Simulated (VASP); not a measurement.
# C: deformation potentials

C, Fd-3m (no. 227), 2 atoms in the cell. R2SCAN, deformation potentials by finite strains; PAW potentials C (PBE set).

Variation: hydrostatic, xx deformation; Step (strain; for the hydrostatic kind the relative change of volume): 0.01; Strains: hydrostatic, xx.

## Input

INCAR.step1:
```
SYSTEM = C
PREC = Accurate ; ENCUT = 520
EDIFF = 1E-8 ; LREAL = .FALSE.
LASPH = .TRUE. ; LWAVE = .FALSE.
LCHARG = .FALSE. ; ALGO = Normal
NELM = 100 ; ISMEAR = 0
SIGMA = 0.01 ; EFERMI = MIDGAP
METAGGA = R2SCAN ; IBRION = 2
ISIF = 3 ; NSW = 60
EDIFFG = -0.001
```

INCAR.step2, as INCAR.step1 but for:
```
- IBRION = 2
- ISIF = 3
- NSW = 60
- EDIFFG = -0.001
+ ISYM = 0
+ NBANDS = 12
```

INCAR.step3, as INCAR.step2 but for:
```
- ISYM = 0
+ ICORELEVEL = 1
```

INCAR.step5, as INCAR.step3 but for:
```
- ICORELEVEL = 1
- NBANDS = 12
+ IBRION = 2
+ ISIF = 2
+ NSW = 40
+ EDIFFG = -0.001
```

KPOINTS.step1:
```
k-points
0
Gamma
  14 14 14
```

KPOINTS.step2:
```
k-points
0
Gamma
  16 16 16
```

KPOINTS.step3:
```
k-points
0
Gamma
  11 11 11
```

KPOINTS_OPT:
```
Gamma, valence top, conduction bottom
5
Reciprocal
 0.0000000000  0.0000000000  0.0000000000 1
 0.0000000000  0.0000000000  0.0000000000 1
 0.3750000000  0.3750000000  0.0000000000 1
 0.0000000000  0.3750000000  0.3750000000 1
 0.3750000000  0.0000000000  0.3750000000 1
```

POSCAR.step1:
```
C
1.0
    0.0000000000      1.7833700000      1.7833700000
    1.7833700000      0.0000000000      1.7833700000
    1.7833700000      1.7833700000      0.0000000000
C
2
Direct
    0.7500000000      0.7500000000      0.7500000000
    0.5000000000      0.5000000000      0.5000000000
```

POSCAR.step2:
```
C
 1.0000000000000000
    -0.0000000000000000    1.7815724759153984    1.7815724759153984
     1.7815724759153984   -0.0000000000000000    1.7815724759153984
     1.7815724759153984    1.7815724759153984   -0.0000000000000000
 C
   2
Direct
  0.7499999999999999  0.7499999999999999  0.7500000000000001
  0.5000000000000000  0.5000000000000000  0.5000000000000000
```

POSCAR.step3:
```
C
 1.0000000000000000
    -0.0000000000000000    1.7756437876323439    1.7756437876323439
     1.7756437876323439   -0.0000000000000000    1.7756437876323439
     1.7756437876323439    1.7756437876323439   -0.0000000000000000
 C
   2
Direct
  0.7499999999999998  0.7499999999999998  0.7500000000000004
  0.4999999999999999  0.4999999999999999  0.5000000000000002
```

POSCAR.step4:
```
C
 1.0000000000000000
    -0.0000000000000000    1.7875209594665140    1.7875209594665140
     1.7875209594665140   -0.0000000000000000    1.7875209594665140
     1.7875209594665140    1.7875209594665140   -0.0000000000000000
 C
   2
Direct
  0.7499999999999998  0.7499999999999998  0.7500000000000006
  0.4999999999999999  0.4999999999999999  0.5000000000000003
```

POSCAR.step5:
```
C
 1.0000000000000000
     0.0000000000000000    1.7815724759153984    1.7815724759153984
     1.7637567511562444    0.0000000000000000    1.7815724759153984
     1.7637567511562444    1.7815724759153984    0.0000000000000000
 C
   2
Direct
  0.7500000000000001  0.7500000000000001  0.7500000000000000
  0.5000000000000000  0.5000000000000000  0.5000000000000000
```

POSCAR.step6:
```
C
   1.00000000000000
     0.0000000000000000    1.7815724759153984    1.7815724759153984
     1.7637567511562444    0.0000000000000000    1.7815724759153984
     1.7637567511562444    1.7815724759153984    0.0000000000000000
  C
     2
Direct
     0.7500000000000000    0.7500000000000000    0.7500000000000000
     0.5000000000000000    0.5000000000000000    0.5000000000000000
```

POSCAR.step7:
```
C
 1.0000000000000000
     0.0000000000000000    1.7815724759153984    1.7815724759153984
     1.7993882006745523    0.0000000000000000    1.7815724759153984
     1.7993882006745523    1.7815724759153984    0.0000000000000000
 C
   2
Direct
  0.7499999999999999  0.7499999999999999  0.7500000000000001
  0.5000000000000000  0.5000000000000000  0.5000000000000000
```

POSCAR.step8:
```
C
   1.00000000000000
     0.0000000000000000    1.7815724759153984    1.7815724759153984
     1.7993882006745523    0.0000000000000000    1.7815724759153984
     1.7993882006745523    1.7815724759153984    0.0000000000000000
  C
     2
Direct
     0.7500000000000000    0.7500000000000000    0.7500000000000000
     0.5000000000000000    0.5000000000000000    0.5000000000000000
```

Commands (each step's output is kept before the next begins):
```
cat potpaw_PBE.64/C/POTCAR > POTCAR
cp INCAR.step1 INCAR
cp KPOINTS.step1 KPOINTS
cp POSCAR.step1 POSCAR
mpirun -np 2 vasp_std > vasp.out
cp CONTCAR POSCAR
cp INCAR.step2 INCAR
cp KPOINTS.step2 KPOINTS
cp POSCAR.step2 POSCAR
mpirun -np 2 vasp_std > vasp.out
cp INCAR.step3 INCAR
cp KPOINTS.step3 KPOINTS
cp POSCAR.step3 POSCAR
mpirun -np 2 vasp_std > vasp.out
cp POSCAR.step4 POSCAR
mpirun -np 2 vasp_std > vasp.out
cp INCAR.step5 INCAR
cp POSCAR.step5 POSCAR
mpirun -np 2 vasp_std > vasp.out
cp INCAR.step3 INCAR
cp POSCAR.step6 POSCAR
mpirun -np 2 vasp_std > vasp.out
cp INCAR.step5 INCAR
cp POSCAR.step7 POSCAR
mpirun -np 2 vasp_std > vasp.out
cp INCAR.step3 INCAR
cp POSCAR.step8 POSCAR
mpirun -np 2 vasp_std > vasp.out
```

## Result

- Gap deformation potential per relative change of volume (eV): -2.27
- The same for the direct gap at Gamma per relative change of volume (eV): -2.75
- Gap deformation potential per strain xx, mean over the states that are equal without strain (eV): -2.28
- The same for the direct gap at Gamma per strain xx, mean over the states that are equal without strain (eV): -2.76

Shift of the valence top, mean over its states that are equal at rest, against the deepest core levels (eV):

| k point | per relative change of volume | per strain xx |
|---|---|---|
| 0.000 0.000 0.000 | 2.74 | 2.74 |

Shift of the conduction bottom, mean over its states that are equal at rest, against the deepest core levels (eV):

| k point | per relative change of volume | per strain xx |
|---|---|---|
| 0.375 0.375 0.000 | 0.47 | -7.93 |
| 0.000 0.375 0.375 | 0.47 | 17.25 |
| 0.375 0.000 0.375 | 0.47 | -7.93 |

Limits: Shifts of single edges take the deepest core levels as the reference, which a strain moves a little too; edges are followed at points of the search mesh, which may miss the true minimum.

VASP 6.6.1 took 662 s on 2 cores (Intel Xeon Platinum 8488C (Sapphire Rapids)), a shared host.
